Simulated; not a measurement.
## SnSb under changes of volume

One of the cells (28.793 Å³/atom); the others are scaled copies at fixed shape and fractional positions:

```
Sb Sn
1.0
     0.00000    3.06500    3.06500
     3.06500    0.00000    3.06500
     3.06500    3.06500    0.00000
Sb Sn
1 1
Direct
  0.50000 0.50000 0.50000
  0.00000 0.00000 0.00000
```

Measurements of this composition are mostly on another form, of space group No. 166.

| Item | Value |
| --- | --- |
| Program | unnamed code |
| Functional | PBE |
| Potentials or basis | built-in PAW |
| Cutoff | 420 eV (not typed: the program's choice for these potentials) |
| k mesh | 8 × 8 × 8 |
| Occupations | fermi-dirac, width 0.05 eV |
| Spin | no spin polarisation |

| volume (Å³/atom) | energy over the lowest point (meV/atom) | pressure (GPa) |
| --- | --- | --- |
| 27.066 | 41.53 | 5.8 |
| 27.642 | 23.74 | 4.2 |
| 28.217 | 11.28 | 2.8 |
| 28.793 | 3.55 | 1.6 |
| 29.369 | 0.00 | 0.5 |
| 29.945 | 0.14 | -0.5 |
| 30.521 | ? | ? |

**Question.** What does the run at 30.521 Å³/atom give?

**Answer.** Energy over the lowest point 3.55 meV/atom; pressure -1.3 GPa.

Worked out: A Birch-Murnaghan fit of order 3 (a polynomial in V^(-2/3)) to the other rows has its minimum at 29.63 Å³/atom with B0 = V·E''(V) = 50 GPa and B' = 5.3. It gives 3.57 meV/atom at 30.521 Å³/atom, against the run's 3.55, and -dE/dV = -1.4 GPa, against -1.3.

Energies are extrapolated to zero smearing.

Timing: 7 timed runs behind this (PBE single point; inputs of 2 atoms) took 1.3 to 2 s of wall time each (median 1.4 s), on one thread of Intel Xeon at 2.3 GHz. Launch command: `dft run input.yaml --threads 1 --pin off --max-ram 3584MiB --backend cpu --events-out ev --progress --plain --runs-dir out`. The hosts were shared with other jobs. The program was a development build.
